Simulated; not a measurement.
ZrS2: ³³S NMR of the central transition

Cell: a Materials Project structure (computed, not necessarily an observed phase), atoms as given.

```xyz
3
Lattice="3.6914 0.0000 0.0000 -1.8457 3.1968 0.0000 0.0000 0.0000 6.0411" Properties=species:S:1:pos:R:3 pbc="T T T"
Zr    0.0000    0.0000    0.0000
S     1.8457    1.0656    4.6038
S     0.0000    2.1312    1.4372
```

Sites (sets of like atoms) are named by element and the number of their first atom in this list.

Computed with an electronic-structure code: DFT, PBE, plane waves and PAW, scalar-relativistic, 420 eV cutoff, Γ-centred 10×10×6 k-points, Fermi–Dirac smearing 0.01 eV.

³³S has I = 3/2 and Q = -69.40 mb (Pyykkö 2018); at 9.4 T its Larmor frequency is ν₀ = 30.8 MHz. Only the quadrupole interaction is simulated: positions count from each site's isotropic chemical shift, and J coupling is left out, as are shift anisotropy and dipolar coupling, which fast spinning averages.

**Question.** Simulate the second-order pattern (fast magic-angle spinning, Gaussian broadening 0.007 kHz) of site S (3 Zr at 2.57 Å).

**Answer.** The calculation gives C_Q = 0.449 MHz and η = 0.00, so ν_Q = 0.224 MHz and the centre of gravity lies at -5.32 ppm (-0.164 kHz).

(offset (kHz), height): (-0.4255, 0), (-0.4130, 1), (-0.4005, 4), (-0.3879, 4), (-0.3754, 4), (-0.3629, 4), (-0.3503, 4), (-0.3378, 4), (-0.3253, 5), (-0.3128, 5), (-0.3002, 5), (-0.2877, 5), (-0.2752, 5), (-0.2626, 19), (-0.2501, 75), (-0.2376, 44), (-0.2250, 36), (-0.2125, 32), (-0.2000, 30), (-0.1874, 29), (-0.1749, 28), (-0.1624, 28), (-0.1499, 29), (-0.1373, 30), (-0.1248, 31), (-0.1123, 33), (-0.0997, 37), (-0.0872, 43), (-0.0747, 57), (-0.0621, 100), (-0.0496, 8), (-0.0371, 0)

An axis of threefold or higher order runs through S, so V_zz lies along it and η is zero.

Without spin–orbit coupling (the program notes it for Zr) the gradients can shift by some per cent, and by up to a factor of two, as the program warns.

Cost: the run behind this (3 atoms in its input) took 7.3 s of wall time on one thread of Arm Neoverse V2, with a peak memory of 0.41 GiB. Launch command: `dft run input.yaml --threads 1 --pin off --max-ram 3072MiB --backend cpu --events-out ev --progress --plain --runs-dir out`. The host was shared, so the time is rough. The program was a development build.
